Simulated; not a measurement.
What a change of settings does: ScAs

First run: DFT, PBE, PAW with the program's default frozen-core files, scalar-relativistic.

Command: `dft run input.yaml --threads 1 --pin off --max-ram 2048MiB --backend cpu --events-out ev --progress --plain --runs-dir out` It took 2.7 s on 1 thread of Arm Neoverse V1 (shared host), peak memory 0.33 GiB.

```yaml
crystal:
  lattice:
    - [0.0, 2.732, 2.732]
    - [2.732, 0.0, 2.732]
    - [2.732, 2.732, 0.0]
  atoms:
    - { symbol: Sc, position: [0.0, 0.0, 0.0] }
    - { symbol: As, position: [0.5, 0.5, 0.5] }
kpoints:
  mp_grid: { grid: [10, 10, 10] }
scf:
  occupations: { method: fermi_dirac, width: 0.05 }
hamiltonian:
  xc: pbe
  pseudopotentials: { kind: paw }
output:
  forces: true
  stress: true
  eigenvalues: true
  populations: true
```

The cell is entry 1527138 of the Crystallography Open Database, unrelaxed.

This run: the undistorted cell.

It converges in 6 SCF iterations at a pressure of 0.92 GPa, cutoff 420 eV.

The input is then changed:

```diff
   occupations: { method: fermi_dirac, width: 0.05 }
+  mixing: { preconditioner: local_kerker }
 hamiltonian:
```

Problem. What does the second run give?

Solution. It converges in 6 SCF iterations at a pressure of 0.92 GPa, cutoff 420 eV, free energy 0.0 meV/atom against the first run's. Results part of its log:
```
SCF 1 converged in 6 iterations: F = -6994.707366 eV  dr2 = 1.14e-10
  greatest PAW one-centre occupation: 0.999 electrons in one spin orbital (limit 2), on the As atom at site 1 (counted from 0), in its partial waves of l = 2
SCF converged after 6 iterations
Free energy (F): -6994.707366 eV
Harris-Foulkes:  -6994.707366 eV  (|F-HF|=1.94e-10)
Internal energy: -6994.704002 eV  (E = F + TS)
E sigma→0 (E₀):  -6994.705684 eV
Entropy (-TS):   -0.003364 eV (-1.682 meV/atom)
Fermi energy:    11.139499 eV
--- Per-component energies (eV) ---
  E_band       = -361.097095
  E_kinetic    = 366.755054
  E_local      = -2420.309426  (includes V_loc(G=0)·N_el)
  E_nonlocal   = -589.231269
  E_hartree    = 1188.217728
  E_xc         = -185.608652
  E_vxc        = -211.212170  (∫ρ·V_xc dr)
  E_paw        = -2790.349420  (= ΣΔE_a)
  E_vpaw       = 116.465850  (= ΣTr[D̂ρ^β])
  E_aug_tail   = 0.000018  (compensation charges beyond the density's cutoff)
  E_ewald      = -2564.178036
  E_smearing   = -0.003364  (= −TS)
  E_closure    = -0.000000  (closes the sum)
  Σ components = -6994.707366   (vs F -6994.707366, Δ=0.00e0)
--- Forces (eV/Å), atoms counted from 1 ---
  atom   1  Sc    -0.00000000     0.00000000     0.00000000
  atom   2  As     0.00000000    -0.00000000    -0.00000000
  max |Σ_I F_I| component: 4.27e-31 eV/Å
--- Stress (GPa, compression-positive) ---
        0.920622       0.000000       0.000000
        0.000000       0.920622      -0.000000
        0.000000      -0.000000       0.920622
  P = ⅓ Tr σ = 0.9206 GPa (9.206 kbar)
--- Band table (eV; the first three rows and the last of 47) ---
  k-point 0: bands = ["-38.4819", "-23.5467", "-23.5467", "-23.5303", "-23.5303", "-23.5303", "-17.0801", "-17.0801", "-17.0801", "-0.5608", "12.0073", "12.0073", "12.0073", "12.0881", "12.0881", "12.0881", "12.5110"]
  k-point 1: bands = ["-38.4812", "-23.5470", "-23.5470", "-23.5303", "-23.5301", "-23.5301", "-17.0893", "-17.0804", "-17.0804", "-0.4415", "10.7751", "11.1451", "11.1451", "12.2600", "12.2600", "12.6270", "13.4374"]
  k-point 2: bands = ["-38.4793", "-23.5476", "-23.5476", "-23.5302", "-23.5298", "-23.5298", "-17.1132", "-17.0810", "-17.0810", "-0.1031", "9.2087", "10.2973", "10.2973", "12.5600", "12.5600", "12.8704", "14.6467"]
  k-point 46: bands = ["-38.4722", "-23.5476", "-23.5456", "-23.5300", "-23.5287", "-23.5273", "-17.1426", "-17.1281", "-17.1104", "1.1592", "7.8136", "8.3878", "8.7570", "12.8338", "13.6406", "13.8484", "14.0132"]
--- Löwdin populations: 2 sites ---
  site symbol       q [e]
     0     Sc     10.2874
     1     As     15.6523
  spilling = 0.002320 (of n_electrons = 26.000000)
```
